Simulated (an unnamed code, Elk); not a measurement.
Ti L2,3-edge absorption of Ti

```
CELL_PARAMETERS angstrom
-1.62582 1.62582 1.62582
1.62582 -1.62582 1.62582
1.62582 1.62582 -1.62582
ATOMIC_POSITIONS crystal
Ti 0.00000 0.00000 0.00000
```

Conventional cell: a = 3.252 Å, b = 3.252 Å, c = 3.252 Å, α = 90.00°, β = 90.00°, γ = 90.00°. Around Ti (atom 1) lie 8 Ti at 2.82 Å.

Structure from Materials Project entry mp-73 (possibly hypothetical), not relaxed further.

Level of theory: DFT, PBE, all-electron APW+lo, Dirac cores, scalar-relativistic bands with second-variational spin-orbit coupling (Elk 11.2.3 with local patches).

Settings: a Γ-centred 12×12×12 k mesh, Fermi–Dirac smearing of 0.272 eV, R·Kmax = 8 on the mean sphere radius, lmax = 10, no spin polarisation; the unnamed code's LAPW agrees with Elk's plain run of this crystal in finding no gap (where the two part, Elk's levels and gaps are left out); second-variational spin–orbit splittings of p shells run somewhat low.

The Ti 2p shell is put among the bands by a local orbital, and Im ε is summed over dipole transitions between independent particles: no core hole and no many-body shifts, Lorentzian width 0.27 eV, then smoothed by a Gaussian of σ = 0.45 eV. The mean is that of the xx, yy and zz components. Energies count from the threshold (the core level to the lowest empty state), 436 eV on the Kohn–Sham scale; measured edges lie higher. Transitions from the deeper spin–orbit partner start 5.7 eV higher, and overlap the range shown. Heights depend on the basis, and the smearing of the occupations adds weight just under the threshold. Peak positions grow less certain, by 1 to 2 eV, past some 12 eV over an onset, and fine ripples come from the finite k mesh.

Where do the distinct peaks (prominence of 5 units or more within the range shown) of the orientation-averaged spectrum lie (height, with the largest as 100)?

3.0 eV (100), 8.9 eV (63), 15.2 eV (22).

Tabulate the spectrum, scaled to 100 at the maximum of the mean.


```
E − threshold (eV)  mean
              -1.4     4
              -0.8    10
              -0.3    20
               0.3    30
               0.8    32
               1.4    36
               1.9    54
               2.4    84
               3.0   100
               3.5    83
               4.1    54
               4.6    36
               5.2    30
               5.7    30
               6.3    29
               6.8    27
               7.4    30
               7.9    43
               8.5    59
               9.0    62
               9.6    48
              10.1    34
              10.7    27
              11.2    23
              11.8    20
              12.3    18
              12.9    16
              13.4    15
              14.0    16
              14.5    20
              15.1    22
              15.6    22
              16.2    19
              16.7    16
              17.3    15
              17.8    14
```

Wall times: unnamed code, 4.9 s on one thread of Intel Xeon 6975P-C (Granite Rapids). Some hosts were shared, so the times are rough. The unnamed code was a development build.
